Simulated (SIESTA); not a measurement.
## SnS under changes of volume

One of the cells (24.877 Å³/atom); the others are scaled copies at fixed shape and fractional positions:

```xyz
2
Lattice="0.0000 2.9192 2.9192 2.9192 0.0000 2.9192 2.9192 2.9192 0.0000" Properties=species:S:1:pos:R:3 pbc="T T T"
Sn    2.9192    2.9192    2.9192
S     0.0000    0.0000    0.0000
```

Measurements of this composition are mostly on another form, of space group No. 62.

```yaml
Program: SIESTA 5.4.2
Functional: PBE
Potentials_or_basis: PseudoDojo 0.4 standard (PBE files)
Basis: DZP (energy shift 0.002 Ry)
Grid_cutoff: 500 Ry
Energy_shift: 0.002 Ry
k_mesh: 8 × 8 × 8
Occupations: fermi-dirac, width 0.05 eV
Spin: no spin polarisation
```

| volume (Å³/atom) | energy over the lowest point (meV/atom) | pressure (GPa) | gap on the mesh (eV) |
| --- | --- | --- | --- |
| 22.926 | 48.94 | 6.9 | 0.70 |
| 23.413 | 30.57 | 5.2 | 0.68 |
| 23.901 | 17.05 | 3.8 | 0.66 |
| 24.877 | 2.05 | 1.2 | 0.49 |
| 25.365 | 0.00 | 0.2 | 0.40 |
| 25.852 | ? | ? | ? |

**Question.** What does the run at 25.852 Å³/atom give?

**Answer.** Energy over the lowest point 0.99 meV/atom; pressure -0.8 GPa; gap on the mesh 0.31 eV.

Worked out: A Birch-Murnaghan fit of order 3 (a polynomial in V^(-2/3)) to the other rows has its minimum at 25.44 Å³/atom, just outside them, with B0 = V·E''(V) = 52 GPa and B' = 4.4. It gives 1.00 meV/atom at 25.852 Å³/atom, against the run's 0.99, and -dE/dV = -0.8 GPa, against -0.8. A parabola through the other rows of the gap, of slope -7.21 eV per unit of ln V there, extrapolates to 0.27 eV, against the run's 0.31.

Energies are extrapolated to zero smearing.

Caveats: semicore shells carry a single zeta, which can move pressures by several GPa and volumes by a few percent; spin-orbit coupling is left out, which moves the levels of the heavy elements; the basis of atomic orbitals isn't converged, which shifts pressures, moduli and gaps.

A mesh can miss the band edges.

Time and hardware: 6 timed runs behind this (PBE single point; inputs of 2 atoms) took 25 to 31 s of wall time each (median 27 s), on one thread of Arm Neoverse V2. Launch command of the longest: `siesta SnS.fdf > SnS.out 2>&1`. The hosts were shared, so the times are rough.
